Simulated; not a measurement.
# NaSi3BO8 (Reedmergnerite): further runs on the relaxed cell

The task here is to estimate one member of a computed series from the others.

Program: an electronic-structure code. Level of theory: DFT PBE, scalar-relativistic, plane waves, PAW. These are calculated values, not measurements.

### Starting point

The structure is triclinic, space group P-1 (No. 2). Conventional cell: a = 6.890 Å, b = 7.296 Å, c = 7.537 Å, α = 114.90°, β = 100.92°, γ = 106.81°. Na (site symmetry 1) has 5 O at 2.42 to 2.52 Å as nearest neighbours. Around Si (site symmetry 1) lie 4 O at 1.62 to 1.64 Å. Around Si (site symmetry 1) lie 4 O at 1.61 to 1.65 Å. Around Si (site symmetry 1) lie 4 O at 1.62 to 1.67 Å. B (site symmetry 1) has 4 O at 1.46 to 1.50 Å as nearest neighbours. O (site symmetry 1) is surrounded by 1 B at 1.50 Å and 1 Si at 1.62 Å. Around O (site symmetry 1) lie 2 Si at 1.65 to 1.67 Å. Around O (site symmetry 1) lie 1 B at 1.49 Å and 1 Si at 1.61 Å. Only part of the 13 independent sites is listed.

As a file:

```
CELL_PARAMETERS angstrom
6.89006 0.00594 -0.01172
-2.11588 6.98187 0.02909
-1.41363 -3.77117 6.37105
ATOMIC_POSITIONS crystal
Na 0.86797 0.73616 0.74916
Na 0.13203 0.26384 0.25084
Si 0.79022 0.18259 0.80214
Si 0.20978 0.81741 0.19786
Si 0.67753 0.19202 0.39808
Si 0.32247 0.80798 0.60192
Si 0.64390 0.44450 0.17525
Si 0.35610 0.55550 0.82475
B 0.77704 0.82297 0.14964
B 0.22296 0.17703 0.85036
O 0.99492 0.85598 0.12989
O 0.00508 0.14402 0.87011
O 0.72308 0.42005 0.38401
O 0.27692 0.57995 0.61599
O 0.78741 0.05110 0.25797
O 0.21259 0.94890 0.74203
O 0.76549 0.34318 0.01622
O 0.23451 0.65682 0.98378
O 0.72592 0.70905 0.26457
O 0.27408 0.29095 0.73543
O 0.79095 0.29050 0.65004
O 0.20905 0.70950 0.34996
O 0.61849 0.69556 0.93057
O 0.38151 0.30444 0.06943
O 0.58504 0.93824 0.67486
O 0.41496 0.06176 0.32514
```

It is the result of an earlier relaxation at this level (volume 11.81 Å³/atom; gap on the mesh: 5.09 eV).

Set-up of the first run:

The input, input.yaml:

```yaml
crystal:
  lattice:
    - [6.8900552785, 0.0059403858, -0.0117209272]
    - [-2.1158790563, 6.9818748265, 0.0290926313]
    - [-1.4136265148, -3.7711671008, 6.3710528593]
  atoms:
    - { symbol: Na, position: [0.8679724201, 0.7361557196, 0.749156775] }
    - { symbol: Na, position: [0.1320275799, 0.2638442804, 0.250843225] }
    - { symbol: Si, position: [0.790224088, 0.1825931939, 0.8021353251] }
    - { symbol: Si, position: [0.209775912, 0.8174068061, 0.1978646749] }
    - { symbol: Si, position: [0.6775336897, 0.1920165604, 0.3980759299] }
    - { symbol: Si, position: [0.3224663103, 0.8079834396, 0.6019240701] }
    - { symbol: Si, position: [0.6438981691, 0.4445027121, 0.1752527227] }
    - { symbol: Si, position: [0.3561018309, 0.5554972879, 0.8247472773] }
    - { symbol: B, position: [0.7770410631, 0.8229700617, 0.1496409199] }
    - { symbol: B, position: [0.2229589369, 0.1770299383, 0.8503590801] }
    - { symbol: O, position: [0.9949162289, 0.855978612, 0.1298883311] }
    - { symbol: O, position: [0.0050837711, 0.144021388, 0.8701116689] }
    - { symbol: O, position: [0.723076244, 0.4200528817, 0.3840117107] }
    - { symbol: O, position: [0.276923756, 0.5799471183, 0.6159882893] }
    - { symbol: O, position: [0.7874117683, 0.0511004532, 0.2579686575] }
    - { symbol: O, position: [0.2125882317, 0.9488995468, 0.7420313425] }
    - { symbol: O, position: [0.7654932574, 0.3431791225, 0.0162173331] }
    - { symbol: O, position: [0.2345067426, 0.6568208775, 0.9837826669] }
    - { symbol: O, position: [0.7259190703, 0.7090517252, 0.2645735682] }
    - { symbol: O, position: [0.2740809297, 0.2909482748, 0.7354264318] }
    - { symbol: O, position: [0.790949227, 0.2905021669, 0.6500448199] }
    - { symbol: O, position: [0.209050773, 0.7094978331, 0.3499551801] }
    - { symbol: O, position: [0.6184899345, 0.6955648306, 0.9305710896] }
    - { symbol: O, position: [0.3815100655, 0.3044351694, 0.0694289104] }
    - { symbol: O, position: [0.5850432184, 0.9382436403, 0.6748585371] }
    - { symbol: O, position: [0.4149567816, 0.0617563597, 0.3251414629] }
basis:
  ecutwfc: 420
kpoints:
  mp_grid: { grid: [4, 4, 4] }
hamiltonian:
  xc: pbesol
scf:
  occupations: { method: gaussian, width: 0.02 }
output:
  forces: true
  stress: true
  eigenvalues: true
relax:
  adjacent_minimum: "off"
  f_tol: 0.005
  max_steps: 50
  cell: { stress_tol: 0.05 }
```

Command:

```console
dft run input.yaml --threads 8 --pin off --max-ram 22528MiB --backend cpu --events-out ev --progress --plain --runs-dir out
```

Among the steps run: The cell under PBEsol; Relaxing with PBE+D3(BJ); Relaxing with LDA; Relaxing with r2SCAN.

One of the session's tables, all rows but one given; the rest of the session is left out.

It belongs to the step «Relaxed cells side by side». 

| functional | a (Å) | b (Å) | c (Å) | volume (Å³/atom) | gap on the mesh (eV) |
| --- | --- | --- | --- | --- | --- |
| PBE | 6.890 | 7.296 | 7.537 | 11.81 | 5.09 |
| PBEsol | ? | ? | ? | ? | ? |
| PBE+D3(BJ) | 6.843 | 7.212 | 7.467 | 11.43 | 5.27 |
| LDA | 6.765 | 7.112 | 7.380 | 10.97 | 5.29 |
| r2SCAN | 6.817 | 7.192 | 7.442 | 11.31 | 6.00 |

**Question.** Estimate the row for PBEsol.

As computed: a (Å): 6.838; b (Å): 7.219; c (Å): 7.473; volume (Å³/atom): 11.47; gap on the mesh (eV): 5.14. In the column «a (Å)» it lies between r2SCAN (6.817) and PBE+D3(BJ) (6.843).

Wall-clock times with 26 atoms in the input, where recorded: PBE+D3(BJ) cell relaxation, 53 s; PBEsol cell relaxation, 54 s; LDA cell relaxation, 65 s; PBE cell relaxation, 66 s; r2SCAN cell relaxation, 73 s. They ran on 8 threads of AMD EPYC 9R45 (Zen 5). This isn't a like-for-like benchmark. The hosts were shared with other jobs. The program was a development build.
